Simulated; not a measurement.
# Could BaAs₂Rh₂ exist in this structure?

Plane-wave DFT with scalar-relativistic PAW potentials. The crystal relaxes under PBE to I4/mmm with a = 4.087 Å, c = 12.974 Å, 21.67 Å³/atom. No spin polarisation.

```xyz
5
Lattice="-2.0433 2.0433 6.4868 2.0433 -2.0433 6.4868 2.0433 2.0433 -6.4868" Properties=species:S:1:pos:R:3 pbc="T T T"
Ba    0.0000    0.0000    0.0000
As    0.0000    0.0000    4.6236
As    0.0000    0.0000    8.3499
Rh    0.0000    2.0433    3.2434
Rh    2.0433    0.0000    3.2434
```

Q: Test it against the elements, against displacements at the zone centre and against strain.

A:
- Energy over the elements: -0.825 eV/atom (PBE, standard states in the same functional, gases uncorrected)
- Optical modes at Γ: all 12 real, 82 to 250 cm⁻¹ (PBEsol, no gap at this level, so no LO-TO term)
- Least eigenvalue of the elastic tensor: 35 GPa (PBEsol, smearing 0.15 eV on a cell relaxed with it; where the run has no gap this value hangs on mesh and smearing)

It passes all three tests. So it is a local minimum against everything tried and bound against the elements. Modes at other wave vectors, other structures and decomposition into other compounds weren't tested here. The modes and the tensor belong to cells relaxed at their own level (20.71 Å³/atom for the tensor), not to the cell shown; modes and shear constants soften as a cell grows, so the larger cell shown may fail a test that the smaller one passes.

Spin-orbit coupling is left out, which matters for the bands of heavy elements.

Cost: 3 runs of about 110 core-minutes in all, on Arm Neoverse V1 (shared hosts).